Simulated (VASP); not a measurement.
# ScAlN2 (I4_1/amd) in VASP: a series of runs

One crystal, ScAlN2, is run at these levels: PBE; tasks: single point.

Everything below comes from runs of VASP 6.6.1. Logs are shortened: lines on timing, memory, paths and dates and some standing lists are left out, and cuts for length are marked.

## (1) The undisturbed crystal

It takes space group I4_1/amd (No. 141, tetragonal). Conventional cell: a = 4.399 Å, b = 4.399 Å, c = 8.397 Å, α = 90.00°, β = 90.00°, γ = 90.00°. Sc (site symmetry -4m2) has 6 N at 2.20 Å as nearest neighbours. Al (site symmetry -4m2) is surrounded by 6 N at 1.99 to 2.20 Å. N (site symmetry 2mm) is surrounded by 3 Al at 1.99 to 2.20 Å and 3 Sc at 2.20 Å.

The cell comes from a database or a generator and needn't be the stable form of this composition.

## (2) Single point, PBE

The input, INCAR:

```
SYSTEM = ScAlN2
ADDGRID  = .FALSE.      
ALGO     = Normal         ! electronic algorithm
EDIFF    = 1E-7           ! SCF threshold, eV
ENCUT    = 520            ! plane-wave cutoff, eV
GGA      = PE             ! functional
ISIF     = 2              ! what is computed and relaxed
ISMEAR   = 0              ! smearing method
LASPH    = .TRUE.         ! aspherical terms in the spheres
LCHARG   = .FALSE.        ! write CHGCAR
LREAL    = .FALSE.        ! projectors in reciprocal space
LWAVE    = .FALSE.        ! write WAVECAR
NELM     = 100            ! most SCF steps
PREC     = Accurate       ! precision mode
SIGMA    = 0.05           ! smearing width, eV
```

The input, KPOINTS:

```
k-points
0
G
  5 5 5
  0 0 0
```

The input, POSCAR:

```
ScAlN2
1.0
   -2.1994840000      2.1994840000      4.1986215000
    2.1994840000     -2.1994840000      4.1986215000
    2.1994840000      2.1994840000     -4.1986215000
Sc Al N
2 2 4
Direct
    0.0249300000      0.0218680000      0.0351080000
    0.7198370000      0.2671030000      0.4923180000
    0.4765170000      0.5115960000     -0.0129080000
    0.2484910000      0.7593750000      0.5245910000
    0.7367600000      0.7096570000     -0.0236770000
    0.0068390000      0.5017400000      0.4914030000
    0.2796040000      0.2446150000      0.0075380000
    0.4969160000      0.9859050000      0.4975910000
```

Potentials or basis: VASP PAW PBE potentials, release 64 (Sc_sv, Al, N).

The run is started by

```bash
$ cat potpaw_PBE.64/Sc_sv/POTCAR potpaw_PBE.64/Al/POTCAR potpaw_PBE.64/N/POTCAR > POTCAR
$ mpirun -np 1 vasp_std > vasp.out
```

OUTCAR:

```text
SYSTEM = ScAlN2
   EDIFF = 1E-7
   ENCUT = 520
   GGA = PE
   ISIF = 2
   ISMEAR = 0
   LASPH = .TRUE.
   LREAL = .FALSE.
   NELM = 100
   PREC = Accurate

 Found     63 irreducible k-points:

 Following reciprocal coordinates:
            Coordinates               Weight
  0.000000  0.000000  0.000000      1.000000
  0.200000 -0.000000  0.000000      2.000000
 -0.000000  0.200000  0.000000      2.000000
 -0.000000  0.200000 -0.200000      2.000000
  0.200000 -0.000000 -0.200000      2.000000
  0.400000  0.000000  0.000000      2.000000
   k-points           NKPTS =     63   k-points in BZ     NKDIM =     63   number of bands    NBANDS=     29
   number of dos      NEDOS =    301   number of ions     NIONS =      8
   total plane-waves  NPLWV =  64000
   dimension x,y,z NGX =    40 NGY =   40 NGZ =   40
   dimension x,y,z NGXF=    80 NGYF=   80 NGZF=   80
   ions per type =               2   2   4
   NGX,Y,Z   is equivalent  to a cutoff of  12.73, 12.73, 12.73 a.u.
   NGXF,Y,Z  is equivalent  to a cutoff of  25.45, 25.45, 25.45 a.u.
 SYSTEM =  ScAlN2
   PREC   = accura    normal or accurate (medium, high low for compatibility)
   ISTART =      0    job   : 0-new  1-cont  2-samecut
   ICHARG =      2    charge: 1-file 2-atom 10-const
   ISPIN  =      1    spin polarized calculation?
   LNONCOLLINEAR =      F non collinear calculations
   LSORBIT =      F    spin-orbit coupling
   LASPH  =      T    aspherical Exc in radial PAW
   ENCUT  =  520.0 eV  38.22 Ry    6.18 a.u.   9.72  9.72  9.72*2*pi/ulx,y,z
   NELM   =    100;   NELMIN=  2; NELMDL= -5     # of ELM steps
   EDIFF  = 0.1E-06   stopping-criterion for ELM
   LREAL  =      F    real-space projection
   EDIFFG = 0.1E-05   stopping-criterion for IOM
   NSW    =      0    number of steps for IOM
   IBRION =     -1    ionic relax: 0-MD 1-quasi-New 2-CG
   NFREE  =      0    steps in history (QN), initial steepest desc. (CG)
   ISIF   =      2    stress and relaxation
   ISYM   =      2    0-nonsym 1-usesym 2-fastsym
   POTIM  = 0.5000    time-step for ionic-motion
   TEBEG  =    0.0;   TEEND  =   0.0 temperature during run
   PSTRESS=    0.0 pullay stress
   NELECT =      48.0000    total number of electrons
   NUPDOWN=      -1.0000    fix difference up-down
   EMIN   =  10.00;   EMAX   =-10.00  energy-range for DOS
   EFERMI =   0.00;   METHOD = LEGACY
   ISMEAR =     0;   SIGMA  =   0.05  broadening in eV -4-tet -1-fermi 0-gaus
   EFERMI_NEDOS =   21; number of points for ismear=-14 and -15
   IALGO  =     38    algorithm
   IMIX   =      4    mixing-type and parameters
     AMIX     =   0.40;   BMIX     =  1.00
     AMIX_MAG =   1.60;   BMIX_MAG =  1.00
  volume/ion in A,a.u.               =      10.16        68.54
  Fermi-wavevector in a.u.,A,eV,Ry     =   1.373681  2.595880 25.674176  1.886999
  Thomas-Fermi vector in A             =   2.499176
   LORBIT       =      0    0 simple, 1 ext, 2 COOP (PROOUT), +10 PAW based schemes
   GGA     = PE    functional components
   LHFCALC =     F    Hartree Fock is set to
   AEXX    =    0.0000 exact exchange contribution
   IVDW    =     0    specifies the selected vdW correction
   LEPSILON=     F    determine dielectric tensor
   LRPA    =     F    only Hartree local field effects (RPA)
 non-spin polarized calculation
 Gauss-broadening in eV      SIGMA  =   0.05
  energy-cutoff  :      520.00
  volume of cell :       81.25
 maximum number of plane-waves:      2208
   NGX = 19   NGY = 19   NGZ = 19

 number of electron      48.0000001 magnetization

 Free energy of the ion-electron system (eV)
  ---------------------------------------------------
  ext. energy  EPLUGINS =         0.00000000
  ---------------------------------------------------
  free energy    TOTEN  =       -64.21312289 eV

  energy without entropy =      -64.21312289  energy(sigma->0) =      -64.21312289

 E-fermi :   7.3484     XC(G=0): -11.9079

 val. band max:        7.0130791848   @ k =   0.0000   0.0000   0.0000
 cond. band min:       8.5107480935   @ k =  -0.4000   0.4000   0.4000
 fundamental gap:      1.4976689087
 Fermi energy:         7.3484049813

 k-point     1 :       0.0000    0.0000    0.0000
  band No.  band energies     occupation
      1     -40.8369      2.00000
      2     -40.4939      2.00000
      3     -19.7796      2.00000
      4     -19.5882      2.00000
      5     -19.5648      2.00000
      6     -19.3017      2.00000
      7     -19.2867      2.00000
      8     -19.1766      2.00000
      9      -8.2739      2.00000
     10      -5.9286      2.00000
     11      -5.6912      2.00000
     12      -5.6466      2.00000
     13       2.4462      2.00000
     14       2.6301      2.00000
     15       2.6928      2.00000
     16       3.0863      2.00000
     17       3.3369      2.00000
     18       3.4128      2.00000
     19       3.9910      2.00000
     20       5.8469      2.00000
     21       5.9661      2.00000
     22       6.6984      2.00000
     23       6.9348      2.00000
     24       7.0131      2.00000
     25       8.7890      0.00000
     26      10.1030      0.00000
     27      10.4588      0.00000
     28      10.9535      0.00000
     29      11.2614      0.00000

 k-point     2 :       0.2000   -0.0000    0.0000
  band No.  band energies     occupation
      1     -40.8331      2.00000
      2     -40.4974      2.00000
      3     -19.7734      2.00000
      4     -19.6049      2.00000
      5     -19.5956      2.00000
      6     -19.2914      2.00000
      7     -19.2758      2.00000
      8     -19.1868      2.00000
      9      -7.9791      2.00000
     10      -6.0380      2.00000
     11      -5.7862      2.00000
     12      -5.5040      2.00000
     13       1.8634      2.00000
     14       2.4442      2.00000
     15       2.5535      2.00000
     16       2.6917      2.00000
     17       3.4094      2.00000
     18       4.3064      2.00000
     19       4.7656      2.00000
     20       5.3117      2.00000
     21       5.6749      2.00000
     22       5.8351      2.00000
     23       6.4714      2.00000
     24       6.7917      2.00000
     25       9.4695      0.00000
     26      10.0871      0.00000
     27      10.2240      0.00000
     28      11.5720      0.00000
     29      11.6992      0.00000

 k-point     3 :      -0.0000    0.2000    0.0000
  band No.  band energies     occupation
      1     -40.8344      2.00000
      2     -40.4960      2.00000
      3     -19.7746      2.00000
      4     -19.6169      2.00000
      5     -19.5711      2.00000
      6     -19.3018      2.00000
      7     -19.2876      2.00000
      8     -19.1783      2.00000
      9      -7.9732      2.00000
     10      -6.0557      2.00000
     11      -5.7510      2.00000
     12      -5.5089      2.00000
     13       1.8678      2.00000
     14       2.3479      2.00000
     15       2.5146      2.00000
     16       2.6526      2.00000
     17       3.6457      2.00000
     18       4.3322      2.00000
     19       4.7018      2.00000
     20       5.3948      2.00000
     21       5.5363      2.00000
     22       5.7702      2.00000
     23       6.5202      2.00000
     24       6.7555      2.00000
     25       9.4740      0.00000
     26       9.9785      0.00000
     27      10.4196      0.00000
     28      11.4476      0.00000
     29      11.6746      0.00000

 k-point     4 :      -0.0000    0.2000   -0.2000
  band No.  band energies     occupation
      1     -40.8348      2.00000
      2     -40.4955      2.00000
      3     -19.7959      2.00000
      4     -19.5985      2.00000
      5     -19.5904      2.00000
      6     -19.2944      2.00000
      7     -19.2828      2.00000
      8     -19.1659      2.00000
      9      -7.9786      2.00000
     10      -6.0483      2.00000
     11      -5.7842      2.00000
     12      -5.4936      2.00000
     13       1.9025      2.00000
     14       2.4198      2.00000
     15       2.5906      2.00000
     16       2.6365      2.00000
     17       3.4498      2.00000
     18       4.3756      2.00000
     19       4.7356      2.00000
     20       5.2350      2.00000
     21       5.6441      2.00000
     22       5.7564      2.00000
     23       6.5892      2.00000
     24       6.7646      2.00000
     25       9.4739      0.00000
     26      10.2708      0.00000
     27      10.3990      0.00000
     28      11.3728      0.00000
     29      11.6334      0.00000

 k-point     5 :       0.2000   -0.0000   -0.2000
  band No.  band energies     occupation
      1     -40.8346      2.00000
      2     -40.4958      2.00000
      3     -19.7767      2.00000
      4     -19.6174      2.00000
      5     -19.5701      2.00000
      6     -19.3013      2.00000
      7     -19.2898      2.00000
      8     -19.1750      2.00000
      9      -7.9729      2.00000
     10      -6.0484      2.00000
     11      -5.7658      2.00000
     12      -5.4992      2.00000
     13       1.8988      2.00000
     14       2.3102      2.00000
     15       2.4874      2.00000
     16       2.6618      2.00000
     17       3.6331      2.00000
     18       4.3731      2.00000
     19       4.6897      2.00000
     20       5.3521      2.00000
     21       5.5611      2.00000
     22       5.7942      2.00000
     23       6.5289      2.00000
     24       6.7413      2.00000
     25       9.4976      0.00000
     26       9.9778      0.00000
     27      10.4710      0.00000
     28      11.4175      0.00000
     29      11.6354      0.00000

 k-point     6 :       0.4000    0.0000    0.0000
  band No.  band energies     occupation
      1     -40.8267      2.00000
      2     -40.5032      2.00000
      3     -19.7640      2.00000
      4     -19.6622      2.00000
      5     -19.6099      2.00000
      6     -19.2731      2.00000
      7     -19.2574      2.00000
      8     -19.2092      2.00000
      9      -7.2353      2.00000
     10      -6.3665      2.00000
     11      -6.0917      2.00000
     12      -5.2611      2.00000
     13       1.7616      2.00000
     14       2.2343      2.00000
     15       2.3496      2.00000
     16       2.5981      2.00000
     17       3.5678      2.00000
     18       3.8419      2.00000
     19       4.6207      2.00000
     20       4.7976      2.00000
     21       5.4792      2.00000
     22       5.8076      2.00000
     23       6.2206      2.00000
     24       6.3549      2.00000
     25       9.7329      0.00000
     26      10.7781      0.00000
     27      11.0063      0.00000
     28      11.8502      0.00000
     29      11.9582      0.00000

 [... further k-points ...]

------------------------ aborting loop because EDIFF is reached ----------------------------------------

  FORCE on cell =-STRESS in cart. coord.  units (eV):
  Direction    XX          YY          ZZ          XY          YZ          ZX
  --------------------------------------------------------------------------------------
  -------------------------------------------------------------------------------------
  Total        3.0099035      2.5684720      1.2800564      0.2703127      1.5389923      0.0124333
  in kB       59.3546596     50.6497252     25.2424406      5.3305095     30.3486025      0.2451815
  external PRESSURE =      45.0822751 kB  Pullay stress =       0.0000000 kB

 VOLUME and BASIS-vectors are now :
 -----------------------------------------------------------------------------
  energy-cutoff  :      520.00
  volume of cell :       81.25
      direct lattice vectors                 reciprocal lattice vectors
    -2.199484000  2.199484000  4.198621500     0.000000000  0.227326046  0.119086705
     2.199484000 -2.199484000  4.198621500     0.227326046  0.000000000  0.119086705
     2.199484000  2.199484000 -4.198621500     0.227326046  0.227326046  0.000000000

 POSITION                                       TOTAL-FORCE (eV/Angst)
 -----------------------------------------------------------------------------------
      0.07048      0.08395      0.04908        -0.714869     -1.511382     -1.375597
      0.08706      2.07863      2.07673        -1.347862      2.544250      0.779069
      2.24825      2.09394      0.00429         0.003963      0.845632     -0.341676
      2.27751      0.03015      2.02909        -0.146372     -0.344517      1.026618
      2.08779      2.20702      1.97375         2.073568      0.039701      0.073758
      2.16936     -0.00769      0.07212         0.665019      0.651218      0.291734
     -0.06038      0.09354      2.16935        -0.235098     -2.048627      0.580592
      2.16997      0.01892      4.13661        -0.298349     -0.176275     -1.034499
 -----------------------------------------------------------------------------------
    total drift:                                0.000365     -0.000083     -0.000132

  FREE ENERGIE OF THE ION-ELECTRON SYSTEM (eV)
  ---------------------------------------------------
  free  energy   TOTEN  =       -64.2131228884 eV

  energy  without entropy=      -64.2131228884  energy(sigma->0) =      -64.21312289
```

Run time: 3.3 min. Hardware: 1 thread of Intel Xeon Platinum 8259CL at 2.50GHz (Skylake/Cascade Lake), shared host; peak memory 0.32 GiB.

The run converged, but some of its settings lie outside the range that counts as converged, so its numbers aren't taken as properties of the crystal.

Results:

* Free energy: -64.2131 eV
* Pressure: 4.5 GPa
* Largest force: 2.983 eV/Å
* Band gap on the k mesh: 1.50 eV, indirect (least direct gap 1.78 eV)

Caveat: an odd mesh through Γ misses points on the zone boundary, where band edges often lie.

## (3) Single point, PBE

Changes to INCAR since step 2:

```diff
@@ -4,3 +4,3 @@
 EDIFF    = 1E-7           ! SCF threshold, eV
-ENCUT    = 520            ! plane-wave cutoff, eV
+ENCUT    = 650            ! plane-wave cutoff, eV
 GGA      = PE             ! functional
```

The input, KPOINTS:

```
k-points
0
G
  6 6 6
  0 0 0
```

POSCAR is that of step 2.

Potentials or basis: VASP PAW PBE potentials, release 64 (Sc_sv, Al, N).

The run is started by

```bash
$ cat potpaw_PBE.64/Sc_sv/POTCAR potpaw_PBE.64/Al/POTCAR potpaw_PBE.64/N/POTCAR > POTCAR
$ mpirun -np 1 vasp_std > vasp.out
```

It took 8.9 min on 1 thread of Intel Xeon Platinum 8259CL at 2.50GHz (Skylake/Cascade Lake), shared host; peak memory 0.55 GiB.

These settings aren't checked as converged: the numbers below hold their error.

What came out:

```
Free energy            : -64.2275 eV
Pressure               : 4.4 GPa
Largest force          : 2.985 eV/Å
Band gap on the k mesh : 1.33 eV, indirect (least direct gap 1.78 eV)
```

## (4) Single point, PBE

INCAR is that of step 3.

The input, KPOINTS:

```
k-points
0
G
  7 7 7
  0 0 0
```

POSCAR is that of step 3.

The run is started by

```bash
$ cat potpaw_PBE.64/Sc_sv/POTCAR potpaw_PBE.64/Al/POTCAR potpaw_PBE.64/N/POTCAR > POTCAR
$ mpirun -np 1 vasp_std > vasp.out
```

Run time: 14 min. Hardware: 1 thread of Intel Xeon Platinum 8259CL at 2.50GHz (Skylake/Cascade Lake), shared host; peak memory 0.68 GiB.

The run converged, but some of its settings lie outside the range that counts as converged, so its numbers aren't taken as properties of the crystal.

What came out:

```
Free energy            : -64.2274 eV
Pressure               : 4.4 GPa
Largest force          : 2.985 eV/Å
Band gap on the k mesh : 1.42 eV, indirect (least direct gap 1.78 eV)
```

Caveat: an odd mesh through Γ misses points on the zone boundary, where band edges often lie.
